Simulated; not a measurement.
Space group P-3m1 (No. 164). a = 2.979 Å, b = 2.979 Å, c = 4.805 Å, α = 90.00°, β = 90.00°, γ = 120.00°
| atom | site | symmetry | x | y | z |
| --- | --- | --- | --- | --- | --- |
| Ti | 2d | 3m. | 0.6667 | 0.3333 | 0.2662 |
| O | 1a | -3m. | 0.0000 | 0.0000 | 0.0000 |

Equation of state of this Ti2O structure (not necessarily the ground state), with shape and atoms relaxed at each volume where symmetry leaves them free. It has no gap at any of these volumes. Level of theory: DFT PBE, scalar-relativistic, plane waves, PAW.

Cutoff 420 eV; k points 18×18×10 on the computed 3-atom cell (Γ-centred); Gaussian smearing, width 0.10 eV; no spin polarisation.

```json
{"V (Å³/atom)": "10.833", "E − E(largest V) (meV/atom)": "65.84", "P (GPa)": "30.34"}
{"V (Å³/atom)": "11.202", "E − E(largest V) (meV/atom)": "7.18", "P (GPa)": "20.86"}
{"V (Å³/atom)": "11.572", "E − E(largest V) (meV/atom)": "-31.26", "P (GPa)": "12.76"}
{"V (Å³/atom)": "11.941", "E − E(largest V) (meV/atom)": "-52.49", "P (GPa)": "5.87"}
{"V (Å³/atom)": "12.310", "E − E(largest V) (meV/atom)": "-59.01", "P (GPa)": "-0.02"}
{"V (Å³/atom)": "12.679", "E − E(largest V) (meV/atom)": "-52.99", "P (GPa)": "-5.04"}
{"V (Å³/atom)": "13.049", "E − E(largest V) (meV/atom)": "-36.25", "P (GPa)": "-9.33"}
{"V (Å³/atom)": "13.541", "E − E(largest V) (meV/atom)": "0.00", "P (GPa)": "-14.07"}
```

Problem. Fit a third-order Birch–Murnaghan equation to E(V).

Solution. V0 = 12.31 Å³/atom, B0 = 181 GPa, B0' = 4.3.

Spin polarisation was left out, and a magnetic state may lie lower.

Wall-clock times with 3 atoms in the input, where recorded: PBE fixed-volume relaxation (7 runs), 36 to 50 s each on one thread of AMD EPYC 7R43 (Zen 3); PBE cell relaxation, 66 s on one thread of Intel Xeon Platinum 8259CL (Skylake/Cascade Lake). Launch command: `dft run input.yaml --threads 1 --pin off --max-ram 2560MiB --backend cpu --events-out ev --progress --plain --runs-dir out`. Each time covers all that its run computed. The hosts were shared, so the times are rough. The program was a development build.
